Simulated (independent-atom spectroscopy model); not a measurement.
Simulated characterisation of CeNiAs

Density 7.795 g/cm³ (from a DFT-relaxed cell); formula mass 274 g/mol; mass fractions Ce 51.2 %, Ni 21.4 %, As 27.4 %.

**Neutron scattering length density.** Calculated from tabulated bound coherent scattering lengths (real part) and cross sections, with absorption scaled as 1/v; nuclear scattering only.

Wavelength 1.798 Å.

| Quantity | Value |
| --- | --- |
| Scattering length density | 3.72 × 10⁻⁶ Å⁻² |
| Critical q | 0.0137 Å⁻¹ |
| Absorption coefficient | 0.165 cm⁻¹ |
| Incoherent coefficient | 0.0902 cm⁻¹ |
| N × coherent cross section (no crystal structure) | 0.372 cm⁻¹ |
| 1/e length, absorption and incoherent | 39.2 mm |
| X-ray scattering length density at Cu Kα (rₑNΣf₁, Henke) | 54.7 × 10⁻⁶ Å⁻² |

**Ion backscattering.** Calculated for a thin film: kinematic factor at the mean atomic weight, Rutherford cross section in the laboratory frame with L'Ecuyer screening, area = atoms × cross section. Energy loss, isotope splitting and nuclear resonances are left out, resolution is ideal, and atoms about as light as the ion give no peak.

Conditions: 1 MeV ⁴He ions, scattering angle 120°.

| energy (keV) | assignment | relative intensity | kinematic factor | cross section (b/sr) |
| --- | --- | --- | --- | --- |
| 815 | Ni | 23.5 | 0.8147 | 7.12 |
| 852 | As | 32.7 | 0.8518 | 9.89 |
| 918 | Ce | 100.0 | 0.9178 | 30.3 |
